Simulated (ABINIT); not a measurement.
Write the native input for ABINIT 10.8.3 (patched build) that does the following.

```
Task                : single point
Functional          : PBE
Potentials or basis : PseudoDojo NC SR PBE v0.4.1 standard
Cutoff              : 1143 eV
k mesh              : 10 × 10 × 7
Occupations         : fermi-dirac, width 0.05 eV
Spin                : no spin polarisation
```

TiSi:

```xyz
2
Lattice="1.8162 -2.1176 0.0000 1.8162 2.1176 0.0000 0.0000 0.0000 3.8039" Properties=species:S:1:pos:R:3 pbc="T T T"
Ti    1.8162    0.0000    0.0000
Si    0.0000    0.0000    1.9020
```

The cell comes from a database or a generator and needn't be the stable form of this composition.

One way to write it, as run:

run.abi

```
# Pseudopotentials
pp_dirpath "./"
pseudos "Ti.upf, Si.upf"

# Structure
acell 2.7897730971 2.7897730971 3.803934 Angstrom
rprim
     0.6510128017    -0.7590667507     0.0000000000
     0.6510128017     0.7590667507     0.0000000000
     0.0000000000     0.0000000000     1.0000000000
ntypat 2
znucl 22 14
natom 2
typat 1 2
xred
     0.5000000000     0.5000000000     0.0000000000
     0.0000000000     0.0000000000     0.5000000000
chkprim 0
chksymtnons 0
tolsym 1.0e-6

# Plane-wave basis
ecut 42.0

# k points
kptopt 1
ngkpt 10 10 7
nshiftk 1
shiftk 0.0 0.0 0.0

# Exchange and correlation
ixc 11

# Bands and occupations
nband 12
occopt 3
tsmear 0.05 eV

# SCF cycle
nstep 100
tolvrs 1.0e-10

# Output
iomode 3
prtwf 0
prtden 0
prteig 0
prtebands 0
enunit 2
```

Potentials or basis: PseudoDojo NC SR PBE v0.4.1 standard.

Launch:

```console
$ abinit run.abi > log 2>&1
```

Results of the run:

| Quantity | Value |
| --- | --- |
| Pressure | 0.0 GPa |
| Band gap on the k mesh | none (metal or under the smearing width) |
| Valence electrons inside the program's atomic spheres | Ti 9.60; Si 1.73 |

Run time: 110 s on 1 thread of Arm Neoverse V1, with other jobs on the host, peak memory 0.12 GiB.
